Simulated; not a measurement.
Mg₃ZnO₄: random displacements

Theory: DFT PBEsol, scalar-relativistic, plane waves, PAW. Cutoff 420 eV, Γ-centred 6×6×6 k-points, Gaussian smearing of 0.05 eV. No spin polarisation. Energies are free energies at this smearing, counted from the undisturbed cell; pressure is positive in compression.

Zero of the scan (as given, not relaxed at this level, and it needn't be the usual structure):

```yaml
crystal:
  lattice:
    - [4.28008, 0.00000, 0.00000]
    - [0.00000, 4.28008, 0.00000]
    - [0.00000, 0.00000, 4.28008]
  atoms:
    - { symbol: Mg, position: [0.00000, 0.50000, 0.50000] }
    - { symbol: Mg, position: [0.50000, 0.00000, 0.50000] }
    - { symbol: Mg, position: [0.50000, 0.50000, 0.00000] }
    - { symbol: Zn, position: [0.00000, 0.00000, 0.00000] }
    - { symbol: O, position: [0.50000, 0.00000, 0.00000] }
    - { symbol: O, position: [0.50000, 0.50000, 0.50000] }
    - { symbol: O, position: [0.00000, 0.00000, 0.50000] }
    - { symbol: O, position: [0.00000, 0.50000, 0.00000] }
```

The atoms are displaced (Å, in the unstrained cell):

| atom | ux | uy | uz |
| --- | --- | --- | --- |
| Mg1 | -0.353 | 0.002 | 0.031 |
| Mg2 | -0.091 | -0.001 | -0.126 |
| Mg3 | -0.333 | -0.081 | 0.216 |
| Zn4 | 0.650 | -0.349 | -0.284 |
| O5 | -0.135 | -0.150 | -0.476 |
| O6 | 0.340 | 0.260 | 0.026 |
| O7 | 0.171 | 0.601 | 0.335 |
| O8 | -0.249 | -0.282 | 0.279 |

The cell is not strained.

Question: What are the energy change, the stress and the forces?

Answer: ΔE = 1792.8 meV/atom; stress (xx, yy, zz, yz, xz, xy; compression positive) (130.33, 30.41, 29.79, -6.09, -6.35, -13.00) GPa; gap on the mesh 1.29 eV.
```tsv
atom	Fx (eV/Å)	Fy	Fz
Mg1	14.30	1.55	0.04
Mg2	1.47	1.17	-1.45
Mg3	2.53	-1.35	-0.99
Zn4	-30.03	-2.85	5.05
O5	27.72	4.22	1.96
O6	-18.19	1.75	-1.03
O7	0.60	-6.78	-2.06
O8	1.60	2.29	-1.52
```

Run times: of two timed runs behind this (PBEsol single point; inputs of 8 atoms), the shorter took 5.2 s of wall time and the longer 33 s, on 2 threads (processor not recorded). Launch command: `dft run input.yaml --threads 2 --pin off --max-ram 2560MiB --backend cpu --events-out ev --progress --plain --runs-dir out`. The program was a development build.
